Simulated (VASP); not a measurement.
# AlP, deformation potentials: which settings are enough?

AlP, F-43m (no. 216), 2 atoms in the cell. PBEsol, deformation potentials by finite strains; PAW potentials P, Al (PBE set). VASP 6.6.1.

Wanted: gap deformation potential per relative change of volume within 0.05 eV; valence deformation potential b within 0.03 eV.

Strains: hydrostatic, tetragonal.

The series start from Step (strain, or relative change of volume): 0.01; Cutoff ENCUT (eV): 340; Mesh of the SCF: 7x7x7; SCF threshold EDIFF (eV): 1e-8; PREC: Accurate. Each series keeps the choices made before it, and each single choice may use up half of a tolerance. Times cover all steps of a run.

## Step (strain, or relative change of volume)

| Step (strain, or relative change of volume) | Gap deformation potential per relative change of volume (eV) | Valence deformation potential b (eV) | Time (s) |
|---|---|---|---|
| 0.04 | 1.944 | -1.574 | 67 |
| 0.02 | 1.960 | -1.573 | 67 |
| 0.01 | 1.965 | -1.573 | 68 |
| 0.005 (reference) | 1.950 | -1.573 | 67 |

## Cutoff ENCUT (eV)

| Cutoff ENCUT (eV) | Gap deformation potential per relative change of volume (eV) | Valence deformation potential b (eV) | Time (s) |
|---|---|---|---|
| 180 | 2.281 | -1.649 | 64 |
| 220 | 2.099 | -1.591 | 65 |
| 260 | 1.960 | -1.582 | 65 |
| 340 | 1.944 | -1.574 | 67 |
| 410 (reference) | 1.947 | -1.573 | 79 |

## Mesh of the SCF

| Mesh of the SCF | Gap deformation potential per relative change of volume (eV) | Valence deformation potential b (eV) | Time (s) |
|---|---|---|---|
| 3x3x3 | 2.006 | -1.594 | 58 |
| 4x4x4 | 1.981 | -1.588 | 60 |
| 5x5x5 | 1.969 | -1.584 | 61 |
| 7x7x7 | 1.960 | -1.582 | 65 |
| 10x10x10 (reference) | 1.959 | -1.581 | 79 |

## SCF threshold EDIFF (eV)

| SCF threshold EDIFF (eV) | Gap deformation potential per relative change of volume (eV) | Valence deformation potential b (eV) | Time (s) |
|---|---|---|---|
| 0.0001 | 1.980 | -1.588 | 57 |
| 1e-5 | 1.980 | -1.587 | 60 |
| 1e-6 | 1.980 | -1.587 | 61 |
| 1e-8 (reference) | 1.981 | -1.588 | 60 |

## PREC

| PREC | Gap deformation potential per relative change of volume (eV) | Valence deformation potential b (eV) | Time (s) |
|---|---|---|---|
| Accurate | 1.980 | -1.588 | 57 |
| Normal | 1.980 | -1.589 | 56 |

## Question

The rows run from the loosest to the tightest (no order: PREC). For each series: choose the loosest value from which every tighter one stays within half of the tolerance; where there is no order, keep the first row unless others stay within half of the tolerance and take at least 30 % less time, and then take the fastest.

## Answer

- Step (strain, or relative change of volume): 0.04
- Cutoff ENCUT (eV): 260
- Mesh of the SCF: 4x4x4
- SCF threshold EDIFF (eV): 0.0001
- PREC: Accurate

## All choices together

| Input | Gap deformation potential per relative change of volume (eV) | Valence deformation potential b (eV) | Time (s) |
|---|---|---|---|
| default ENCUT, PREC, EDIFF and LASPH (naive) | 2.138 | -1.598 | 58 |
| chosen settings | 1.980 | -1.588 | 57 |
| reference settings throughout | 1.950 | -1.567 | 120 |

The tolerance is met.

## The input

INCAR.step1:
```
SYSTEM = AlP
PREC = Accurate
ENCUT = 340
EDIFF = 1E-8
LREAL = .False.
LASPH = .True.
LWAVE = .False.
LCHARG = .False.
ALGO = Normal
NELM = 100
ISMEAR = 0
SIGMA = 0.01
EFERMI = MIDGAP
GGA = PS
IBRION = 2
ISIF = 3
NSW = 60
EDIFFG = -0.001
```

INCAR.step2, as INCAR.step1 but for:
```
- IBRION = 2
- ISIF = 3
- NSW = 60
- EDIFFG = -0.001
+ ISYM = 0
+ NBANDS = 12
```

INCAR.step3, as INCAR.step2 but for:
```
- ENCUT = 340
- EDIFF = 1E-8
- ISYM = 0
+ ENCUT = 260
+ EDIFF = 1E-4
+ ICORELEVEL = 1
```

KPOINTS.step1:
```
k-points
0
Gamma
  10 10 10
```

KPOINTS.step3:
```
Automatic mesh
0
Gamma
  4 4 4
  0 0 0
```

KPOINTS_OPT:
```
Gamma, valence top, conduction bottom
5
Reciprocal
 0.0000000000  0.0000000000  0.0000000000 1
 0.0000000000  0.0000000000  0.0000000000 1
 0.5000000000  0.5000000000  0.0000000000 1
 0.0000000000  0.5000000000  0.5000000000 1
 0.5000000000  0.0000000000  0.5000000000 1
```

POSCAR.step1:
```
AlP
1.0
    0.0000000000      2.7255000000      2.7255000000
    2.7255000000      0.0000000000      2.7255000000
    2.7255000000      2.7255000000      0.0000000000
P Al
1 1
Direct
    0.7500000000      0.7500000000      0.7500000000
    0.0000000000      0.0000000000      0.0000000000
```

POSCAR.step2:
```
P  Al
 1.0000000000000000
    -0.0000000000000000    2.7351402377662657    2.7351402377662657
     2.7351402377662657    0.0000000000000000    2.7351402377662657
     2.7351402377662657    2.7351402377662657    0.0000000000000000
 P   Al
   1   1
Direct
  0.7499999999999999  0.7499999999999999  0.7499999999999999
  0.0000000000000000  0.0000000000000000 -0.0000000000000000
```

POSCAR.step3:
```
P  Al
 1.0000000000000000
    -0.0000000000000000    2.6989137478824232    2.6989137478824232
     2.6989137478824232    0.0000000000000000    2.6989137478824232
     2.6989137478824232    2.6989137478824232    0.0000000000000000
 P   Al
   1   1
Direct
  0.7500000000000000  0.7500000000000000  0.7500000000000000
  0.0000000000000000  0.0000000000000000 -0.0000000000000000
```

POSCAR.step4:
```
P  Al
 1.0000000000000000
    -0.0000000000000000    2.7718529820071929    2.7718529820071929
     2.7718529820071929    0.0000000000000000    2.7718529820071929
     2.7718529820071929    2.7718529820071929    0.0000000000000000
 P   Al
   1   1
Direct
  0.7499999999999999  0.7499999999999999  0.7499999999999999
  0.0000000000000000  0.0000000000000000 -0.0000000000000000
```

POSCAR.step5:
```
P  Al
 1.0000000000000000
     0.0000000000000000    2.7716087742698163    2.6622031647591653
     2.7716087742698163    0.0000000000000000    2.6622031647591653
     2.7716087742698163    2.7716087742698163    0.0000000000000000
 P   Al
   1   1
Direct
  0.7499999999999997  0.7499999999999997  0.7499999999999999
  0.0000000000000000  0.0000000000000000 -0.0000000000000000
```

POSCAR.step6:
```
P  Al
 1.0000000000000000
     0.0000000000000000    2.6986717012627155    2.8080773107733661
     2.6986717012627155    0.0000000000000000    2.8080773107733661
     2.6986717012627155    2.6986717012627155    0.0000000000000000
 P   Al
   1   1
Direct
  0.7499999999999998  0.7500000000000001  0.7500000000000000
  0.0000000000000000 -0.0000000000000000  0.0000000000000000
```

Commands (each step's output is kept before the next begins):
```
cat potpaw_PBE.64/P/POTCAR potpaw_PBE.64/Al/POTCAR > POTCAR
cp INCAR.step1 INCAR
cp KPOINTS.step1 KPOINTS
cp POSCAR.step1 POSCAR
mpirun -np 2 vasp_std > vasp.out
cp CONTCAR POSCAR
cp INCAR.step2 INCAR
cp POSCAR.step2 POSCAR
mpirun -np 2 vasp_std > vasp.out
cp INCAR.step3 INCAR
cp KPOINTS.step3 KPOINTS
cp POSCAR.step3 POSCAR
mpirun -np 2 vasp_std > vasp.out
cp POSCAR.step4 POSCAR
mpirun -np 2 vasp_std > vasp.out
cp POSCAR.step5 POSCAR
mpirun -np 2 vasp_std > vasp.out
cp POSCAR.step6 POSCAR
mpirun -np 2 vasp_std > vasp.out
```

Limits: Shifts of single edges take the deepest core levels as the reference, which a strain moves a little too.

The chosen input took VASP 6.6.1 57 s on 2 cores (Intel Xeon Platinum 8259CL @ 2.50GHz (Skylake/Cascade Lake)), a shared host.

## An input that fails: strain step below the numerical noise

It runs to its end, but against the unchanged starting input it is off by 0.535 eV in the gap deformation potential per relative change of volume, 0.094 eV in the valence deformation potential b.

Step (strain; for the hydrostatic kind the relative change of volume): 0.01 becomes 2e-5.

Changes against the starting input:
```
(POSCAR.step3)
-    -0.0000000000000000    2.7260382819943998    2.7260382819943998
-     2.7260382819943998    0.0000000000000000    2.7260382819943998
-     2.7260382819943998    2.7260382819943998    0.0000000000000000
+    -0.0000000000000000    2.7351220035587946    2.7351220035587946
+     2.7351220035587946    0.0000000000000000    2.7351220035587946
+     2.7351220035587946    2.7351220035587946    0.0000000000000000
(POSCAR.step4)
-    -0.0000000000000000    2.7442725840133568    2.7442725840133568
-     2.7442725840133568    0.0000000000000000    2.7442725840133568
-     2.7442725840133568    2.7442725840133568    0.0000000000000000
+    -0.0000000000000000    2.7351584720952986    2.7351584720952986
+     2.7351584720952986    0.0000000000000000    2.7351584720952986
+     2.7351584720952986    2.7351584720952986    0.0000000000000000
(POSCAR.step5)
-     0.0000000000000000    2.7442573718921532    2.7169059695144906
-     2.7442573718921532    0.0000000000000000    2.7169059695144906
-     2.7442573718921532    2.7442573718921532    0.0000000000000000
+     0.0000000000000000    2.7351584720345175    2.7351037692297622
+     2.7351584720345175    0.0000000000000000    2.7351037692297622
+     2.7351584720345175    2.7351584720345175    0.0000000000000000
-  0.7499999999999997  0.7499999999999997  0.7500000000000002
+  0.7499999999999999  0.7499999999999999  0.7499999999999999
(POSCAR.step6)
-     0.0000000000000000    2.7260231036403781    2.7533745060180408
-     2.7260231036403781    0.0000000000000000    2.7533745060180408
-     2.7260231036403781    2.7260231036403781    0.0000000000000000
+     0.0000000000000000    2.7351220034980139    2.7351767063027697
+     2.7351220034980139    0.0000000000000000    2.7351767063027697
+     2.7351220034980139    2.7351220034980139    0.0000000000000000
-  0.7499999999999999  0.7499999999999999  0.7499999999999999
+  0.7499999999999997  0.7499999999999999  0.7500000000000000
```
